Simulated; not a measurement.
# Li2Se with Cu replacing Li — gradients around a point defect

Defect: Cu replacing Li, neutral cell, 24 atoms; a supercell of Li2Se (antifluorite type, Fm-3m) built from a Materials Project structure (computed, not necessarily an observed phase), with all atoms left at the host's positions.

Space group F-43m (No. 216); a = 11.9042 Å.

```
site  Wyckoff  site symmetry       x       y       z
  Cu       4d           -43m  0.7500  0.7500  0.7500
 Li2      24f           2.mm  0.0000  0.7500  0.0000
 Li8       4c           -43m  0.2500  0.2500  0.2500
 Li9       4a           -43m  0.5000  0.0000  0.5000
Li10      24g           2.mm  0.7500  0.0000  0.7500
Li16       4b           -43m  0.0000  0.5000  0.0000
Se17      16e            .3m  0.3750  0.1250  0.3750
Se20      16e            .3m  0.8750  0.8750  0.6250
```

One atom of each set is listed; the run and its k-mesh use a cell of 24 atoms with edges of 8.42, 8.42, 8.42 Å.

All values are calculated (DFT, PBE, plane waves and PAW, scalar-relativistic, 420 eV cutoff, Γ-centred 3×3×3 k-points, Fermi–Dirac smearing 0.01 eV), not measured.

V_zz is the principal component of the electric field gradient with the largest magnitude, η = (V_xx − V_yy)/V_zz and C_Q = eQV_zz/h.

Moments used: Q(63Cu) = -220.0 mb; Q(7Li) = -40.10 mb. A dash for C_Q marks nuclei without such a moment.

Problem. List the sites by distance from the defect with their parameters.

Solution. The run is not spin-polarised.

```json
{"site": "Cu", "atoms alike": "1", "distance (Å)": "0.00", "V_zz (10²¹ V/m²)": "0.00", "η": "–", "C_Q (MHz)": "0"}
{"site": "Se20", "atoms alike": "4", "distance (Å)": "2.58", "V_zz (10²¹ V/m²)": "8.45", "η": "0.00", "C_Q (MHz)": "–"}
{"site": "Li10", "atoms alike": "6", "distance (Å)": "2.98", "V_zz (10²¹ V/m²)": "-0.011", "η": "0.64", "C_Q (MHz)": "0.011"}
{"site": "Li2", "atoms alike": "6", "distance (Å)": "4.21", "V_zz (10²¹ V/m²)": "<0.005", "η": "–", "C_Q (MHz)": "≈0"}
{"site": "Se17", "atoms alike": "4", "distance (Å)": "4.94", "V_zz (10²¹ V/m²)": "-0.11", "η": "0.00", "C_Q (MHz)": "–"}
{"site": "Li9", "atoms alike": "1", "distance (Å)": "5.15", "V_zz (10²¹ V/m²)": "0.00", "η": "–", "C_Q (MHz)": "0"}
{"site": "Li16", "atoms alike": "1", "distance (Å)": "5.15", "V_zz (10²¹ V/m²)": "0.00", "η": "–", "C_Q (MHz)": "0"}
{"site": "Li8", "atoms alike": "1", "distance (Å)": "5.95", "V_zz (10²¹ V/m²)": "0.00", "η": "–", "C_Q (MHz)": "0"}
```

In the pure host every site is cubic and has no gradient, so all of these come from the defect and its images; values under about 0.05 can also be numerical noise.

The impurity has 4 Se at 2.58 Å.

The defect repeats with the cell of 24 atoms, so it feels its images. Li2, Se17, Li9, Li16 and Li8 lie about as near to a second image as to the first, so V_zz and η there (zeros too) aren't those beside a lone defect. The neighbours have not yet relaxed around the defect (largest force 0.16 eV/Å), so a real crystal will differ.

Run time: the run behind this (24 atoms in its input) needed 34 s (wall time) on one thread of Arm Neoverse V1. Command: `dft run input.yaml --threads 1 --pin off --max-ram 2560MiB --backend cpu --events-out ev --progress --plain --runs-dir out`. The machine was shared, so the time is rough. The program was a development build.
